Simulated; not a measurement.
Li2O (Fm-3m) as a strained film

```yaml
crystal:
  lattice:
    - [2.28644, 2.28644, 0.00000]
    - [-2.28644, 2.28644, 0.00000]
    - [0.00000, 2.28644, 2.28644]
  atoms:
    - { symbol: Li, position: [0.25000, 0.75000, 0.50000] }
    - { symbol: Li, position: [0.75000, 0.25000, 0.50000] }
    - { symbol: O, position: [0.00000, 0.00000, 0.00000] }
```

This cell was relaxed by PAW under r²SCAN. A film on a (001) substrate is mimicked by stretching x and y by ε∥; the length along z and the atoms then relax by PAW (default files of the program, cutoff 500 eV, stress met within about 0.05 GPa). Stress and levels come from r²SCAN, PAW on the program's default frozen-core files (fitted under PBE), scalar-relativistic; k mesh 8×8×8, fixed occupations, cutoff 500 eV. Conduction levels are in eV over the valence top, at fixed fractional wave vectors.

| ε∥ (%) | ε⊥ (%) | σ∥ (GPa, tension positive) | X ⊥ z | X ∥ z | Γ | L (oblique) | 2nd valence level at Γ | 3rd |
| --- | --- | --- | --- | --- | --- | --- | --- | --- |
| -2.0 | 0.417 | -5.07 | 5.788 | 5.877 | 6.469 | 10.511 | 0.000 | -0.082 |
| -1.0 | 0.202 | -2.44 | 5.779 | 5.821 | 6.335 | 10.393 | 0.000 | -0.039 |
| -0.5 | 0.102 | -1.20 | 5.773 | 5.793 | 6.268 | 10.335 | 0.000 | -0.019 |
| 0.0 | 0.000 | 0.00 | 5.767 | 5.767 | 6.203 | 10.277 | 0.000 | 0.000 |
| 0.5 | -0.098 | 1.16 | 5.742 | 5.723 | 6.120 | 10.201 | -0.018 | -0.018 |
| 1.0 | ? | ? | ? | ? | ? | ? | ? | ? |
| 2.0 | -0.363 | 4.40 | 5.667 | 5.600 | 5.877 | 9.980 | -0.068 | -0.068 |

The last two columns are counted from the highest valence level at Γ.

Problem. How does the film contract along z, and how stiff is it in the plane?

Solution. Quadratic fits through the 6 rows shown have slopes dε⊥/dε∥ = -0.195 and dσ∥/dε∥ = 236.5 GPa at zero strain. Elasticity asks −2C12/C11 = -0.195 and C11 + C12 − 2C12²/C11 = 235.9 GPa, from PAW constants C11 = 218.8, C12 = 21.3 GPa. At the level of the σ∥ column the films keep up to 0.01 GPa along z against the unstrained cell; this and the cubic term, which a quadratic fit over ±2 % leaves out, limit the agreement.

Problem. Which shear deformation potential b does the valence splitting give?

Solution. Without spin-orbit coupling the single level moves against the pair by 3b(ε⊥ − ε∥): -0.0192 eV at ε⊥ − ε∥ = 0.00602 and 0.0183 eV at -0.00598, so b = -1.04 eV.

Problem. And the uniaxial potential of the lowest valleys?

Solution. The valley along z moves against those in the plane by Ξu(ε⊥ − ε∥): from 0.0201 to -0.0187 eV between the two smallest strains, so Ξu = 3.24 eV.

Problem. Fill the row at ε∥ = 1.0 %.

Solution. The fits give ε⊥ = -0.188 % and σ∥ = 2.28 GPa. Computed: ε⊥ (%) = -0.190, σ∥ (GPa, tension positive) = 2.28, X ⊥ z = 5.717, X ∥ z = 5.681, Γ = 6.038, L (oblique) = 10.126, 2nd valence level at Γ = -0.036, 3rd = -0.036. The levels have a kink at zero strain, where another valence state takes the top, so one parabola doesn't fit them.

Problem. What is the slope of the gap under small compression and under small tension?

Solution. dE_g/dε∥ is -13 meV per % on the compressed side and -88 on the stretched side, so the gap rises under compression and falls under tension. The lowest conduction level lies at X ⊥ z under the strongest compression and at X ∥ z under the strongest tension.

Limits of these numbers: frozen-core PAW files fitted under PBE, their cores solved anew for the functional of the run; semilocal gaps are low, and the spacing of valleys can be off by tenths of an eV; levels are read at fixed fractional k, so an edge that moves off these points is missed.

Timing: 15 timed runs behind this (inputs of 3 atoms) took 1.1 to 11 s of wall time each (median 3.2 s), on one thread of Intel Xeon 6975P-C (Granite Rapids). Among them: r2SCAN relaxation (7 runs), 3.2 to 5.7 s each; r2SCAN elastic-constant run, 11 s. Launch command: `dft run input.yaml --threads 1 --pin off --max-ram 3072MiB --backend cpu --events-out ev --progress --plain --runs-dir out`. Each time covers all that its run computed. The hosts were shared with other jobs. The program was a development build.
